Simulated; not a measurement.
Match the results to the functionals

BP in space group F-43m was relaxed by PAW and its elastic moduli (Hill averages, relaxed ions; θ_D from sound speeds over directions) computed by all-electron LAPW, scalar-relativistic, once under each of LDA, PBEsol, r²SCAN.

```json
{"quantity": "volume (Å³/atom)", "A": "11.54", "B": "11.32", "C": "11.67"}
{"quantity": "cell", "A": "a = 4.520 Å", "B": "a = 4.491 Å", "C": "a = 4.537 Å"}
{"quantity": "B", "A": "169 GPa", "B": "175 GPa", "C": "169 GPa"}
{"quantity": "G", "A": "164 GPa", "B": "169 GPa", "C": "174 GPa"}
{"quantity": "C11", "A": "346 GPa", "B": "358 GPa", "C": "361 GPa"}
{"quantity": "C44", "A": "188 GPa", "B": "194 GPa", "C": "197 GPa"}
{"quantity": "ν", "A": "0.135", "B": "0.135", "C": "0.117"}
{"quantity": "θ_D", "A": "1063 K", "B": "1077 K", "C": "1097 K"}
```

Q: Which column belongs to which functional?

A: A is PBEsol, B is LDA, C is r²SCAN. The volumes rise from LDA over PBEsol to r²SCAN here. LDA's overbinding makes it the smallest as a rule; the order of the other two is common but has exceptions.

Settings: (A) k mesh 10×10×10, strains of ±0.005, fixed occupations, basis error target 0.5 meV/atom. (B) k mesh 10×10×10, strains of ±0.005, fixed occupations, basis error target 1 meV/atom. (C) k mesh 10×10×10, strains of ±0.003, fixed occupations, basis error target 0.5 meV/atom.

Keep in mind: constants at zero field, no piezoelectric stiffening.

Wall-clock times with 2 atoms in the input: r2SCAN elastic-constant run, 89 s on one thread of Intel Xeon 6975P-C (Granite Rapids); LDA elastic-constant run, 2.3 min on one thread of Arm Neoverse V1; PBEsol elastic-constant run, 2.7 min on one thread of Intel Xeon Platinum 8259CL (Skylake/Cascade Lake). This isn't a like-for-like benchmark. The hosts were shared, so the times are rough. The program was a development build.
